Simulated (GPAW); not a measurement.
TiPbO3, 5 atoms in the cell. It takes space group Pm-3m (No. 221, cubic). The conventional cell has a = 3.969 Å, b = 3.969 Å, c = 3.969 Å, α = 90.00°, β = 90.00°, γ = 90.00°. Pb (site symmetry m-3m) is surrounded by 12 O at 2.81 Å. Ti (site symmetry m-3m) has 6 O at 1.98 Å as nearest neighbours. O (site symmetry 4/mmm) is surrounded by 2 Ti at 1.98 Å. Measurements of this composition are mostly on another form, of space group No. 99.

- Program: GPAW 26.7.0
- Task: single point
- Functional: PBE
- Potentials or basis: GPAW PAW data sets (gpaw-data 1.2.1)
- Cutoff: 600 eV
- Basis: pw
- k mesh: 6 × 6 × 6
- Occupations: fermi-dirac, width 0.05 eV
- Spin: no spin polarisation
- Maxiter: 120
- Convergence: default

Potentials or basis: GPAW PAW data sets (gpaw-data 1.2.1), pw.

Command:

```bash
$ OMP_NUM_THREADS=1 python run.py
```

Hardware: 1 thread of Intel(R) Xeon(R) Platinum 8259CL CPU @ 2.50GHz (Skylake/Cascade Lake), on a shared host.

Estimate the wall time of this run.

It took 59 s on 1 thread of Intel(R) Xeon(R) Platinum 8259CL CPU @ 2.50GHz (Skylake/Cascade Lake), on a shared host, peak memory 0.19 GiB. Counts: scf iterations 10, plane waves 2176, bands 38, k points 20.
